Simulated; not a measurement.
LaCu₂, one cell by several methods

```
La Cu
1.0
     4.34600    0.00000    0.00000
    -2.17300    3.76375    0.00000
     0.00000    0.00000    3.84507
La Cu
1 2
Direct
  0.00000 0.00000 0.00000
  0.33333 0.66667 0.50000
  0.66667 0.33333 0.50000
```

Atoms are numbered in the order listed.

The geometry is COD entry 2310318, unchecked; take it as a test cell. The listed cell was then made from it by scaling, straining or moving an atom.

Spin–orbit coupling is left out, though it moves levels of the heavy atoms by tenths of an eV or more.

Levels of theory: DFT, LDA, PAW with the program's default frozen-core files, scalar-relativistic; DFT, LDA, all-electron PAW with datasets made for the crystal, scalar-relativistic; DFT, LDA, all-electron LAPW, scalar-relativistic.

For PAW: a Γ-centred 11×11×11 k mesh, Fermi–Dirac smearing of 0.05 eV, cutoff 420 eV, no spin polarisation; the PAW files were made with PBE, and the program remakes their frozen cores for this functional. The crystal-made all-electron datasets (AE datasets) take a cutoff of 300 eV at this cell. LAPW targets a basis error of 1 meV/atom. The runs share mesh, smearing and spin set-up. Plane-wave (PAW) pressures include the program's estimate of the Pulay term.

Stress and pressure are positive in compression.

Spin–orbit coupling is left out, which moves gradients at and beside heavy atoms by some per cent and at worst by a factor of two.

In a metal, gradients converge slowly with the k mesh: the values move by tens of per cent from one mesh to another, at times in sign, so only the comparison on one mesh counts.

| quantity | PAW | AE datasets | LAPW |
| --- | --- | --- | --- |
| pressure (GPa) | -6.60 | -6.59 | -6.59 |
| stress xx (GPa) | -7.25 | -7.24 | -7.24 |
| stress zz (GPa) | -5.30 | -5.29 | -5.29 |
| largest principal field gradient Vzz at La1 (10²¹ V/m²) | 0.78 | 0.78 | – |
| largest principal field gradient Vzz at Cu2 (10²¹ V/m²) | 5.11 | 5.16 | – |

PAW's pressure differs from the LAPW value by about 0.01 GPa or less. Datasets made for the crystal and LAPW share parts of one code, so their agreement isn't an independent check.

Timing: 3 timed runs behind this (inputs of 3 atoms) took 14 s to 1.8 min of wall time each, on one thread of Arm Neoverse V1. Launch command: `dft run input.yaml --threads 1 --pin off --max-ram 4096MiB --backend cpu --events-out ev --progress --plain --runs-dir out`. The hosts were shared with other jobs. The program was a development build.
